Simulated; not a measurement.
## Computed properties of Ti2Pd

```
CELL_PARAMETERS angstrom
-1.54500 1.54500 5.02700
1.54500 -1.54500 5.02700
1.54500 1.54500 -5.02700
ATOMIC_POSITIONS crystal
Ti 0.34000 0.34000 0.00000
Ti 0.66000 0.66000 0.00000
Pd 0.00000 0.00000 0.00000
```

Atoms are numbered in the order listed.

The cell comes from COD entry 1522585, which wasn't checked; take it as a given geometry.

Spin polarisation is left out, and whether a magnetic state lies lower isn't shown here.

Theory: DFT, PBEsol, all-electron LAPW, scalar-relativistic.

Settings: a Γ-centred 16×16×16 k mesh, Fermi–Dirac smearing of 0.05 eV, basis error target 0.5 meV/atom, no spin polarisation.

* Pressure at this cell: -34.4 kbar
* Band gap: none: bands cross the Fermi level, a metal
* Stress xx, yy, zz (compression positive): -2.97, -2.97, -4.38 GPa
* Largest force: 0.615 eV/Å on Ti1
* Density of states at the Fermi level (0.2 eV bin): 1.99 states/eV per cell
* Löwdin charges (with 0.64 e of the cell spilling out of the atomic basis, so their sizes and signs hang on that basis): Ti1 -0.08, Pd3 0.79 e
* Volume per atom: 16.00 Å³

Run time: the run behind this (3 atoms in its input) needed 4.1 min of wall time on one thread of Arm Neoverse V2, with a peak memory of 1.6 GiB. The command was `dft run input.yaml --threads 1 --pin off --max-ram 4096MiB --backend cpu --events-out ev --progress --plain --runs-dir out`. The host was shared, and the program was a development build.
